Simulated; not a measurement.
A series in volume scale on CdSe

Results calculated with an electronic-structure code, not measured. Free energy against uniform scaling of the volume at fixed shape and fractions; periodic cell, basis, potentials, k mesh and filling as listed.

The cell before it is scaled or strained (space group Fm-3m, No. 225):
```
CELL_PARAMETERS angstrom
0.00000 2.87400 2.87400
2.87400 0.00000 2.87400
2.87400 2.87400 0.00000
ATOMIC_POSITIONS crystal
Cd 0.00000 0.00000 0.00000
Se 0.50000 0.50000 0.50000
```

Settings of every row: functional r2SCAN; dispersion none; potentials PAW; wave cutoff 630 eV; density cutoff 2520 eV; k mesh 6x6x6; k shift 0x0x0; occupations fixed; smearing width 0 eV; spin none; SCF threshold exponent -8.

Limits: coarse k mesh, up to 40 meV an atom off; stress loosely converged; the cell comes from a prototype or a list of computed structures and needn't be the stable phase.

```
row  volume scale  V (Å³/atom)  energy above lowest point (meV/atom)  pressure (GPa)
  1          0.92        21.84                                  13.7            4.04
  2        0.9467       22.474                                   2.5            1.67
  3        0.9733       23.105                                     0           -0.35
  4             1       23.739                                   4.9           -2.08
  5        1.0267       24.373                                  16.1           -3.56
  6        1.0533       25.004                                  32.8           -4.82
  7          1.08       25.638                                     ?               ?
```

Question: what energy above lowest point and pressure should row 7 give?

Worked fit of energy above lowest point. Take u = (V_r/V)^(2/3) − 1 with V_r = 23.422 Å³ an atom, which is twice the finite (Eulerian) strain; such expansions in the strain, on which the Birch-Murnaghan equation of state is built, carry the rest volume and the bulk modulus. The shown rows have u = 0.04773, 0.02793, 0.00913, -0.00892, -0.02618, -0.04264. Least squares give energy above lowest point = 1.57 − 272.9 × u + 10895 × u² + 2956 × u³ meV/atom; a parabola predicts inner rows, each left out in turn, worse (root mean square 0.097 against 0.049 meV/atom). All shown rows lie on it to the printed digit. Its lowest point lies at u = 0.0125, or V = 22.99 Å³ an atom, and the curvature there gives the bulk modulus at fixed shape and fractions, B = (4/9)(1 + u)² E″(u)/V = 69.9 GPa. The withheld row has u = -0.05849, so the fit gives 1.57 − 272.9 × (-0.05849) + 10895 × (-0.05849)² + 2956 × (-0.05849)³ = 54.2 meV/atom.

The calculation gave 54 meV/atom. The fit lies 0.2 meV/atom (0.37 % of the column's range) above it; its largest miss of a shown row is 0.0 meV/atom. This row lies beyond the range of the fit.

Worked fit of pressure. Take u = (V_r/V)^(2/3) − 1 with V_r = 23.422 Å³ an atom, which is twice the finite (Eulerian) strain; such expansions in the strain, on which the Birch-Murnaghan equation of state is built, carry the rest volume and the bulk modulus. The shown rows have u = 0.04773, 0.02793, 0.00913, -0.00892, -0.02618, -0.04264. Least squares give pressure = −1.249 + 95.89 × u + 297.9 × u² + 310 × u³ GPa; a parabola predicts inner rows, each left out in turn, worse (root mean square 0.0096 against 0.0026 GPa). All shown rows lie on it to the printed digit. The pressure vanishes at u = 0.0125, or V = 22.99 Å³ an atom, and there the bulk modulus at fixed shape and fractions is B = −V dP/dV = (2/3)(1 + u) dP/du = 69.9 GPa. The withheld row has u = -0.05849, so the fit gives −1.249 + 95.89 × (-0.05849) + 297.9 × (-0.05849)² + 310 × (-0.05849)³ = -5.90 GPa.

The calculation gave -5.9 GPa. The fit meets it to the printed digit. This row lies beyond the range of the fit.

Time and hardware: 7 timed runs behind this (inputs of 2 atoms) took 2.8 to 3.4 s of wall time each (median 3 s), on one thread of Intel Xeon at 2.3 GHz. The hosts were shared, so the times are rough. The program was a development build.
